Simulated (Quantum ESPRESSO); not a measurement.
# GaSb (P1) in Quantum ESPRESSO: convergence with k mesh

Aim: find how far k mesh must go before the results for GaSb settle, at PBE. This setting moves, with any that are tied to it; all else stays.

All numbers are computed with Quantum ESPRESSO 7.5; they aren't measurements. Logs are shortened: lines on timing, memory, paths and dates and some standing lists are left out, and cuts for length are marked.

## Step 1: The cell of the first run

The typed cell holds 2 atoms: a = 4.236 Å, b = 4.236 Å, c = 4.236 Å, α = 136.91°, β = 101.69°, γ = 93.85°.

The cell comes from a database or a generator and needn't be the stable form of this composition.

The cell isn't the ideal one: atoms moved at random, drawn with an rms of 0.05 Å.

## Step 2: With k mesh 1 × 1 × 1

The input, pw.in:

```
&CONTROL
  calculation = 'scf'
  prefix = 'pwscf'
  outdir = './tmp'
  pseudo_dir = './pseudo'
  tprnfor = .true.
  tstress = .true.
  disk_io = 'nowf'
/
&SYSTEM
  ibrav = 0
  nat = 2
  ntyp = 2
  ecutwfc = 70
  nbnd = 21
  occupations = 'smearing'
  smearing = 'fd'
  degauss = 0.00999582
/
&ELECTRONS
  conv_thr = 4d-10
  electron_maxstep = 120
  mixing_beta = 0.5
/
ATOMIC_SPECIES
Sb   121.7600 51_Sb_15_2.3_2.4_pbe_n_v1.0.upf
Ga    69.7230 31_Ga_13_1.9_2.4_pbe_n_v1.0.upf
CELL_PARAMETERS angstrom
  -1.5559010000    2.6750030000    2.8933130000
   1.5559010000   -2.6750030000    2.8933130000
   1.5559010000    2.6750030000   -2.8933130000
ATOMIC_POSITIONS crystal
Sb     0.5054470000    0.5069540000    0.0014340000
Ga     0.0113880000    0.0217020000    0.0187110000
K_POINTS automatic
1 1 1 0 0 0
```

Potentials or basis: SPMS 1.0 PBE.

Run with:

```
$ OMP_NUM_THREADS=1 pw.x -in pw.in > pw.out
```

pw.out:

```text
This program is part of the open-source Quantum ESPRESSO suite
     for quantum simulation of materials; please cite
[... 6 lines left out ...]
     --------------------
     sticks:   dense  smooth     PW     G-vecs:    dense   smooth      PW
     Sum        1427    1427    357                25749    25749    3213

     Using Slab Decomposition

     bravais-lattice index     =            0
     lattice parameter (alat)  =       8.0058  a.u.
     unit-cell volume          =     325.0560 (a.u.)^3
     number of atoms/cell      =            2
     number of atomic types    =            2
     number of electrons       =        28.00
     number of Kohn-Sham states=           21
     kinetic-energy cutoff     =      70.0000  Ry
     charge density cutoff     =     280.0000  Ry
     scf convergence threshold =      4.0E-10
     mixing beta               =       0.5000
     number of iterations used =            8  plain     mixing
     Exchange-correlation= PBE
                           (   1   4   3   4   0   0   0)

     celldm(1)=   8.005779  celldm(2)=   0.000000  celldm(3)=   0.000000
     celldm(4)=   0.000000  celldm(5)=   0.000000  celldm(6)=   0.000000

     crystal axes: (cart. coord. in units of alat)
               a(1) = (  -0.367263   0.631422   0.682953 )
               a(2) = (   0.367263  -0.631422   0.682953 )
               a(3) = (   0.367263   0.631422  -0.682953 )

     reciprocal axes: (cart. coord. in units 2 pi/alat)
               b(1) = (  0.000000  0.791864  0.732115 )
               b(2) = (  1.361422 -0.000000  0.732115 )
               b(3) = (  1.361422  0.791864  0.000000 )

     PseudoPot. # 1 for Sb read from file:
     51_Sb_15_2.3_2.4_pbe_n_v1.0.upf
     Pseudo is Norm-conserving + core correction, Zval = 15.0
     Generated using ONCVPSP code by D. R. Hamann
     Using radial grid of 1434 points,  8 beta functions with:
                l(1) =   0
                l(2) =   0
                l(3) =   1
                l(4) =   1
                l(5) =   2
                l(6) =   2
                l(7) =   3
                l(8) =   3

     PseudoPot. # 2 for Ga read from file:
     31_Ga_13_1.9_2.4_pbe_n_v1.0.upf
     Pseudo is Norm-conserving + core correction, Zval = 13.0
     Generated using ONCVPSP code by D. R. Hamann
     Using radial grid of 1902 points,  6 beta functions with:
                l(1) =   0
                l(2) =   0
                l(3) =   1
                l(4) =   1
                l(5) =   2
                l(6) =   2

     atomic species   valence    mass     pseudopotential
     Sb               15.00   121.76000     Sb( 1.00)
     Ga               13.00    69.72300     Ga( 1.00)

     No symmetry found

   Cartesian axes

     site n.     atom                  positions (alat units)
         1        Sb     tau(   1) = (   0.0010801  -0.0000461   0.6904427  )
         2        Ga     tau(   2) = (   0.0106598   0.0053020   0.0098202  )

     number of k points=     1  Fermi-Dirac smearing, width (Ry)=  0.0100
                       cart. coord. in units 2pi/alat
        k(    1) = (   0.0000000   0.0000000   0.0000000), wk =   2.0000000

     Dense  grid:    25749 G-vectors     FFT dimensions: (  45,  45,  45)

     Initial potential from superposition of free atoms

     starting charge      27.9968, renormalised to      28.0000
     Starting wfcs are   18 randomized atomic wfcs +    3 random wfcs

     Self-consistent Calculation

     iteration #  1     ecut=    70.00 Ry     beta= 0.50
     Davidson diagonalization with overlap
     ethr =  1.00E-02,  avg # of iterations =  3.0

     Threshold (ethr) on eigenvalues was too large:
     Diagonalizing with lowered threshold

     Davidson diagonalization with overlap
     ethr =  1.56E-04,  avg # of iterations =  5.0

     total energy              =    -319.90558322 Ry
     estimated scf accuracy    <       0.04249102 Ry

     iteration #  2     ecut=    70.00 Ry     beta= 0.50
     Davidson diagonalization with overlap
     ethr =  1.52E-04,  avg # of iterations =  2.0

     total energy              =    -319.91068227 Ry
     estimated scf accuracy    <       0.00667860 Ry

     iteration #  3     ecut=    70.00 Ry     beta= 0.50
     Davidson diagonalization with overlap
     ethr =  2.39E-05,  avg # of iterations =  4.0

     total energy              =    -319.91185297 Ry
     estimated scf accuracy    <       0.00053487 Ry

     iteration #  4     ecut=    70.00 Ry     beta= 0.50
     Davidson diagonalization with overlap
     ethr =  1.91E-06,  avg # of iterations =  5.0

     total energy              =    -319.91198659 Ry
     estimated scf accuracy    <       0.00006533 Ry

     iteration #  5     ecut=    70.00 Ry     beta= 0.50
     Davidson diagonalization with overlap
     ethr =  2.33E-07,  avg # of iterations =  2.0

     total energy              =    -319.91199969 Ry
     estimated scf accuracy    <       0.00000160 Ry

     iteration #  6     ecut=    70.00 Ry     beta= 0.50
     Davidson diagonalization with overlap
     ethr =  5.70E-09,  avg # of iterations =  4.0

     total energy              =    -319.91200030 Ry
     estimated scf accuracy    <       0.00000022 Ry

     iteration #  7     ecut=    70.00 Ry     beta= 0.50
     Davidson diagonalization with overlap
     ethr =  7.92E-10,  avg # of iterations =  2.0

     total energy              =    -319.91200037 Ry
     estimated scf accuracy    <       0.00000002 Ry

     iteration #  8     ecut=    70.00 Ry     beta= 0.50
     Davidson diagonalization with overlap
     ethr =  8.26E-11,  avg # of iterations =  3.0

     total energy              =    -319.91200038 Ry
     estimated scf accuracy    <          2.5E-09 Ry

     iteration #  9     ecut=    70.00 Ry     beta= 0.50
     Davidson diagonalization with overlap
     ethr =  8.90E-12,  avg # of iterations =  2.0

     End of self-consistent calculation

          k = 0.0000 0.0000 0.0000 (  3213 PWs)   bands (ev):

   -18.2298 -17.9848 -17.9291 -17.6362 -17.5727  -2.9915  -2.8376  -2.8201
    -2.8004  -2.7724  -0.7678   8.2425   9.0296   9.5050  15.0376  16.2289
    17.4742  18.9165  19.6904  20.6523  21.7557

     the Fermi energy is    12.2725 ev

!    total energy              =    -319.91200038 Ry
     estimated scf accuracy    <          1.1E-10 Ry
     smearing contrib. (-TS)   =      -0.00000000 Ry
     internal energy E=F+TS    =    -319.91200038 Ry

     The total energy is F=E-TS. E is the sum of the following terms:
     one-electron contribution =    -107.81127490 Ry
     hartree contribution      =      74.23293762 Ry
     xc contribution           =     -80.28405457 Ry
     ewald contribution        =    -206.04960853 Ry

     convergence has been achieved in   9 iterations

     Forces acting on atoms (cartesian axes, Ry/au):

     atom    1 type  1   force =     0.00069387    0.01082389    0.00352048
     atom    2 type  2   force =    -0.00069387   -0.01082389   -0.00352048

     Total force =     0.016126     Total SCF correction =     0.000009

     Computing stress (Cartesian axis) and pressure

          total   stress  (Ry/bohr**3)                   (kbar)     P=      100.26
  -0.00771146   0.00000099  -0.00000035        -1134.40        0.15       -0.05
   0.00000099   0.00578798  -0.00000067            0.15      851.44       -0.10
  -0.00000035  -0.00000067   0.00396820           -0.05       -0.10      583.74

=------------------------------------------------------------------------------=
   JOB DONE.
=------------------------------------------------------------------------------=
```

It took 1.9 s on 1 thread of Arm Neoverse V2, shared host; peak memory 0.06 GiB.

Results:

* Free energy: -4352.6245 eV
* Pressure: 10.0 GPa
* Largest force: 0.293 eV/Å
* Band gap on the k mesh: 5.53 eV, direct

## Step 3: With k mesh 2 × 2 × 2

pw.in, as its differences from that of step 2:

```diff
@@ -35,2 +35,2 @@
 K_POINTS automatic
-1 1 1 0 0 0
+2 2 2 0 0 0
```

Potentials or basis: SPMS 1.0 PBE.

Run with:

```
$ OMP_NUM_THREADS=1 pw.x -in pw.in > pw.out
```

Wall time 10 s (1 thread of Arm Neoverse V2, shared host); peak memory 0.07 GiB.

What came out:

* Free energy: -4353.2775 eV
* Pressure: 3.1 GPa
* Largest force: 0.123 eV/Å
* Band gap on the k mesh: none (metal or under the smearing width)

## Step 4: With k mesh 3 × 3 × 3

pw.in, as its differences from that of step 3:

```diff
@@ -35,2 +35,2 @@
 K_POINTS automatic
-2 2 2 0 0 0
+3 3 3 0 0 0
```

Run with:

```
$ OMP_NUM_THREADS=1 pw.x -in pw.in > pw.out
```

Run time: 17 s. Hardware: 1 thread of Arm Neoverse V2, shared host; peak memory 0.08 GiB.

What came out:

```
Free energy            : -4353.2198 eV
Pressure               : -1.3 GPa
Largest force          : 0.029 eV/Å
Band gap on the k mesh : none (metal or under the smearing width)
```

## Step 5: With k mesh 4 × 4 × 4

pw.in, as its differences from that of step 4:

```diff
@@ -35,2 +35,2 @@
 K_POINTS automatic
-3 3 3 0 0 0
+4 4 4 0 0 0
```

Run with:

```
$ OMP_NUM_THREADS=1 pw.x -in pw.in > pw.out
```

It took 40 s on 1 thread of Arm Neoverse V2, shared host; peak memory 0.1 GiB.

Results:

* Free energy: -4353.0541 eV
* Pressure: -0.4 GPa
* Largest force: 0.035 eV/Å
* Band gap on the k mesh: none (metal or under the smearing width)

## Step 6: With k mesh 5 × 5 × 5

pw.in, as its differences from that of step 5:

```diff
@@ -35,2 +35,2 @@
 K_POINTS automatic
-4 4 4 0 0 0
+5 5 5 0 0 0
```

Potentials or basis: SPMS 1.0 PBE.

Run with:

```
$ OMP_NUM_THREADS=1 pw.x -in pw.in > pw.out
```

It took 74 s on 1 thread of Arm Neoverse V2, shared host; peak memory 0.13 GiB.

Results (log left out):

| Item | Value |
| --- | --- |
| Free energy | -4353.0491 eV |
| Pressure | 0.4 GPa |
| Largest force | 0.044 eV/Å |
| Band gap on the k mesh | none (metal or under the smearing width) |

## Step 7: With k mesh 6 × 6 × 6

pw.in, as its differences from that of step 6:

```diff
@@ -35,2 +35,2 @@
 K_POINTS automatic
-5 5 5 0 0 0
+6 6 6 0 0 0
```

Run with:

```
$ OMP_NUM_THREADS=1 pw.x -in pw.in > pw.out
```

It took 2 min on 1 thread of Arm Neoverse V2, shared host; peak memory 0.18 GiB.

Results (log left out):

```yaml
Free_energy: -4353.1584 eV
Pressure: 0.2 GPa
Largest_force: 0.052 eV/Å
Band_gap_on_the_k_mesh: none (metal or under the smearing width)
```

## Step 8: With k mesh 7 × 7 × 7

pw.in, as its differences from that of step 7:

```diff
@@ -35,2 +35,2 @@
 K_POINTS automatic
-6 6 6 0 0 0
+7 7 7 0 0 0
```

Run with:

```
$ OMP_NUM_THREADS=1 pw.x -in pw.in > pw.out
```

Run time: 3 min. Hardware: 1 thread of Arm Neoverse V2, shared host; peak memory 0.24 GiB.

It converged, with:

```yaml
Free_energy: -4353.1923 eV
Pressure: -0.1 GPa
Largest_force: 0.035 eV/Å
Band_gap_on_the_k_mesh: none (metal or under the smearing width)
```

## Step 9: With k mesh 8 × 8 × 8

pw.in, as its differences from that of step 8:

```diff
@@ -35,2 +35,2 @@
 K_POINTS automatic
-7 7 7 0 0 0
+8 8 8 0 0 0
```

Potentials or basis: SPMS 1.0 PBE.

Run with:

```
$ OMP_NUM_THREADS=1 pw.x -in pw.in > pw.out
```

Run time: 4.7 min. Hardware: 1 thread of Arm Neoverse V2, shared host; peak memory 0.33 GiB.

The run converged. Its results:

```
Free energy            : -4353.1485 eV
Pressure               : 0.0 GPa
Largest force          : 0.039 eV/Å
Band gap on the k mesh : none (metal or under the smearing width)
```

## Step 10: Result

```csv
k mesh,"energy less the tightest run, at zero smearing (meV/atom)",pressure (GPa),largest force (eV/Å),gap on the mesh (eV),SCF cycles,CPU time (s),peak memory (GiB)
1 × 1 × 1,248.52,10.03,0.293,5.533,9,1.9,0.06
2 × 2 × 2,-46.21,3.08,0.123,0.000,9,10,0.07
3 × 3 × 3,-40.30,-1.28,0.029,0.000,9,17,0.08
4 × 4 × 4,53.87,-0.44,0.035,0.000,8,40,0.1
5 × 5 × 5,52.25,0.42,0.044,0.000,9,74,0.13
6 × 6 × 6,-7.84,0.22,0.052,0.000,8,120,0.18
7 × 7 × 7,-25.98,-0.12,0.035,0.000,8,180,0.24
8 × 8 × 8,0.00,0.04,0.039,0.000,8,280,0.33
```

Against the tightest run, the largest force stays within 0.005 eV/Å from 7 × 7 × 7 on; the gap on the mesh stays within 0.01 eV from 2 × 2 × 2 on. Not settled before the last step: the energy (to 1 meV/atom), the pressure (to 0.1 GPa). Meshes of other sizes hit other points, so gaps and Fermi surfaces needn't settle smoothly. The tightest run that finished is the yardstick and may itself not be fully converged.
